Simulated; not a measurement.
Runs of the program on BW. Symmetry: Cmcm, No. 63, orthorhombic system. The conventional cell has a = 3.162 Å, b = 8.482 Å, c = 3.095 Å, α = 90.00°, β = 90.00°, γ = 90.00°. W (site symmetry m2m) is surrounded by 7 B at 2.32 to 2.50 Å. B (site symmetry m2m) has 2 B at 1.86 Å as nearest neighbours. The cell comes from a database or a generator and needn't be the stable form of this composition.

| task | level | cutoff (eV) | points for each segment of the path | gap on the mesh (eV) | pressure (GPa) | largest force (eV/Å) |
| --- | --- | --- | --- | --- | --- | --- |
| single point | B3LYP | 420 | - | none | 6.1 | 0.04 |
| band structure | HSE03 | 420 | 4 | none | -3.2 | (a) |
| single point | r2SCANh | 500 | - | none | -3.4 | 0.08 |
| single point | HF | 420 | - | none | (b) | 0.14 |
| single point | r2SCAN50 | 500 | - | none | -12.1 | 0.18 |

Alike in all rows: potentials or basis built-in PAW; no spin polarisation; cell as given; k mesh 5 × 5 × 5; smearing fermi-dirac 0.05 eV; the mesh is coarse, so values aren't converged.

Task: Fill in the values left out.

Result: (a) 0.09; (b) 3.4.

Caveats: all runs use coarse meshes; the PAW data sets come from PBE, with cores solved anew for the run's functional, which leaves a small shift of forces and pressure; the thresholds are loose for stress; spin-orbit coupling is left out, which moves the levels of the heavy elements (some runs).

A k mesh can miss the band edges, and the runs leave out spin-orbit coupling on W.

A gap of «none» marks a metal or a gap under the smearing width.

Cost: 5 timed runs behind this (inputs of 4 atoms) needed 26 s to 4.8 min of wall time each (median 58 s), on 2 threads of various AMD EPYC, Arm Neoverse and Intel Xeon processors, plus one NVIDIA H100 GPU for 2 of the runs. Of these: HF single point, 26 s on one NVIDIA H100 GPU, with 2 threads; HSE03 band structure, 4.8 min on 2 threads. Each time covers all that its run computed. The hosts were shared, and the program was a development build.
